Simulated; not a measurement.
# H6PbCNCl3: do energies and stresses tell the same story?

Level of theory: DFT PBE+D3(BJ), scalar-relativistic, plane waves, PAW.

Cutoff 420 eV; k points 4×4×4 on the computed 12-atom cell (Γ-centred); Gaussian smearing, width 0.02 eV; no spin polarisation.

Relaxed cell: Pm, a = 5.683 Å, b = 5.632 Å, c = 5.808 Å, α = 90.00°, β = 91.28°, γ = 90.00°, 12 atoms in the primitive cell. Whether it is the stable form of this composition wasn't checked.

Energies at zero smearing and pressures from the stress tensor, at volumes with shape and atoms relaxed:
| V (Å³/atom) | E − E(first) (meV/atom) | P (GPa) |
| --- | --- | --- |
| 13.628 | 0.00 | 3.69 |
| 14.092 | -9.01 | 2.55 |
| 14.557 | -14.93 | 1.55 |
| 15.022 | -18.14 | 0.68 |
| 15.486 | -19.04 | -0.04 |
| 15.951 | -18.02 | -0.64 |
| 16.415 | -15.52 | -1.08 |
| 17.035 | -10.94 | -1.23 |

**Question.** Check P = −dE/dV between neighbouring volumes, and get the bulk modulus from the pressures alone.

**Answer.** With 1 eV/Å³ = 160.2 GPa:
```json
{"middle V (Å³/atom)": "13.860", "−ΔE/ΔV (GPa)": "3.109", "mean P (GPa)": "3.123"}
{"middle V (Å³/atom)": "14.325", "−ΔE/ΔV (GPa)": "2.039", "mean P (GPa)": "2.050"}
{"middle V (Å³/atom)": "14.789", "−ΔE/ΔV (GPa)": "1.106", "mean P (GPa)": "1.116"}
{"middle V (Å³/atom)": "15.254", "−ΔE/ΔV (GPa)": "0.313", "mean P (GPa)": "0.324"}
{"middle V (Å³/atom)": "15.719", "−ΔE/ΔV (GPa)": "-0.352", "mean P (GPa)": "-0.338"}
{"middle V (Å³/atom)": "16.183", "−ΔE/ΔV (GPa)": "-0.863", "mean P (GPa)": "-0.859"}
{"middle V (Å³/atom)": "16.725", "−ΔE/ΔV (GPa)": "-1.185", "mean P (GPa)": "-1.152"}
```

The two differ by 0.03 GPa at most. The mean of two end pressures misses the average over a step by about ΔV² P″/12, up to 0.04 GPa here; with that taken off 0.01 GPa remains. Around V = 15.486 Å³/atom, the two neighbours give B = −V ΔP/ΔV = 15.486 × 1.32 / 0.929 = 22.1 GPa, against B0 = 20.6 GPa from the Birch–Murnaghan fit of the energies.

Spin–orbit coupling is left out, which can shift energies with elements as heavy as these.

Cost: 9 runs of about 20 core-minutes in all, on Arm Neoverse V2 (shared hosts).